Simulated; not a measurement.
CoO under changes of volume

One of the cells (11.411 Å³/atom); the others are scaled copies at fixed shape and fractional positions:

```xyz
2
Lattice="1.6022 0.9250 2.5665 -1.6022 0.9250 2.5665 0.0000 -1.8501 2.5665" Properties=species:S:1:pos:R:3 pbc="T T T"
Co    0.0000    0.0000    7.6915
O     0.0000    0.0000    5.7824
```

Measurements of this composition are mostly on another form, of space group No. 225.

| Item | Value |
| --- | --- |
| Program | unnamed code |
| Functional | r2SCAN |
| Potentials or basis | all-electron LAPW, scalar-relativistic |
| Cutoff | 456 eV (chosen from the basis error) |
| Basis error allowed | 0.001 eV/atom |
| k mesh | 10 × 10 × 10 |
| Occupations | fermi-dirac, width 0.05 eV |
| Spin | collinear spin, ferromagnetic start |
| Starting moments | [2.0, 0.0] μB |

```tsv
volume (Å³/atom)	energy over the lowest point (meV/atom)	pressure (GPa)	moment (μB per cell)
10.727	?	?	?
10.955	27.11	11.1	2.97
11.183	13.35	7.8	2.99
11.411	4.35	4.5	3.00
11.640	0.03	1.4	3.00
11.868	0.00	-1.4	3.00
12.096	3.87	-4.0	3.00
```

Question: What does the run at 10.727 Å³/atom give?

Answer: Energy over the lowest point 45.63 meV/atom; pressure 14.6 GPa; moment 2.94 μB per cell.

Worked out: A Birch-Murnaghan fit of order 3 (a polynomial in V^(-2/3)) to the other rows has its minimum at 11.76 Å³/atom with B0 = V·E''(V) = 149 GPa (rough, since the energies scatter) at fixed shape and positions, which overstates the stiffness. It gives 46.18 meV/atom at 10.727 Å³/atom, against the run's 45.63, and -dE/dV = 15.3 GPa, against 14.6. A parabola through the other rows of the moment, of slope 0.0992 μB per Å³/atom there, extrapolates to 2.95 μB, against the run's 2.94.

Energies are extrapolated to zero smearing.

Caveats: a cell with one magnetic atom can't hold antiferromagnetic order, which such compounds often take.

Run times: 7 timed runs behind this (r2SCAN single point; inputs of 2 atoms) took 64 to 72 s of wall time each (median 69 s), on 2 threads of Arm Neoverse V2. Launch command: `dft run input.yaml --threads 2 --pin off --max-ram 6144MiB --backend cpu --events-out ev --progress --plain --runs-dir out`. The hosts were shared, and the program was a development build.
